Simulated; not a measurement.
## 23Na nuclear quadrupole resonance in NaYF₄

Cell: a computed structure from the Materials Project (it need not be an observed phase).

```cif
data_NaYF4
_symmetry_space_group_name_H-M 'P-6'
_symmetry_Int_Tables_number 174
_cell_length_a 5.9646
_cell_length_b 5.9646
_cell_length_c 6.9758
_cell_angle_alpha 90.000
_cell_angle_beta 90.000
_cell_angle_gamma 120.000
loop_
_atom_site_label
_atom_site_type_symbol
_atom_site_symmetry_multiplicity
_atom_site_Wyckoff_symbol
_atom_site_fract_x
_atom_site_fract_y
_atom_site_fract_z
Na1 Na 2 g 0.0000 0.0000 0.7850
Na3 Na 1 c 0.3333 0.6667 0.0000
Y4 Y 2 i 0.6667 0.3333 0.2461
Y6 Y 1 d 0.3333 0.6667 0.5000
F7 F 3 k 0.9112 0.3017 0.5000
F8 F 3 j 0.8942 0.2754 0.0000
F11 F 6 l 0.0753 0.6766 0.2627
```

One atom of each set is listed.

Computed with an electronic-structure code: DFT, PBE, plane waves and PAW, scalar-relativistic, 420 eV cutoff, Γ-centred 4×4×3 k-points, Fermi–Dirac smearing 0.02 eV.

23Na: I = 3/2, Q = 104.0 mb (year-2017 value). Static lattice, zero field.

Sites with a gradient: Na1 (2 atoms; 6 F at 2.21–2.53 Å; also 3 F at 2.90 Å); Na3 (1 atom; 9 F at 2.41–2.49 Å).

Task: The simulated spectrum has lines at 0.438, 2.06 MHz. Sort them into the sets that belong together, and say which site each set most likely comes from.

Result: For I = 3/2 there is one line, ν = (|C_Q|/2)(1 + η²/3)^½. Na1: 2.06 MHz (|C_Q| = 4.12 MHz, η = 0.00). Na3: 0.438 MHz (|C_Q| = 0.875 MHz, η = 0.00).

The sites follow from the calculation. An axis of threefold or higher order runs through Na3 and Na1, so V_zz lies along it and η is zero. Like point charges on the first shell alone (each adding as 1/d³) would give the same order.

The run behind this (18 atoms in its input) took 22 s (wall time) on one thread of Intel Xeon Platinum 8488C (Sapphire Rapids). The command was `dft run input.yaml --threads 1 --pin off --max-ram 2560MiB --backend cpu --events-out ev --progress --plain --runs-dir out`. The host was shared, so the time is rough. The program was a development build.
